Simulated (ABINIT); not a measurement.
Ti2C, 3 atoms in the cell. The typed cell holds 3 atoms: a = 5.132 Å, b = 5.132 Å, c = 5.132 Å, α = 34.94°, β = 34.94°, γ = 34.94°. The cell comes from a database or a generator and needn't be the stable form of this composition. The cell isn't the ideal one: atoms moved at random, drawn with an rms of 0.05 Å.

* Program: ABINIT 10.8.3 (patched build)
* Task: single point
* Functional: PBE
* Potentials or basis: JTH PAW PBE v2.0
* Cutoff: 517 eV
* k mesh: 10 × 10 × 10
* Occupations: fermi-dirac, width 0.05 eV
* Spin: no spin polarisation
* Fine-grid cutoff: 1034.03 eV
* Exchange and correlation inside the PAW spheres: full angular mesh (pawxcdev 0, this build's default; the released program takes 1)

Potentials or basis: JTH PAW PBE v2.0.

Launch:

```bash
$ abinit run.abi > log 2>&1
```

Hardware: 1 thread of Arm Neoverse V1, on a shared host.

**Question.** How long does it take, and how much memory?

**Answer.** It took 14 min on 1 thread of Arm Neoverse V1 (shared host), peak memory 0.45 GiB. Counts: scf iterations 16, mpi ranks 1, k points 504, bands 18, plane waves 1069.
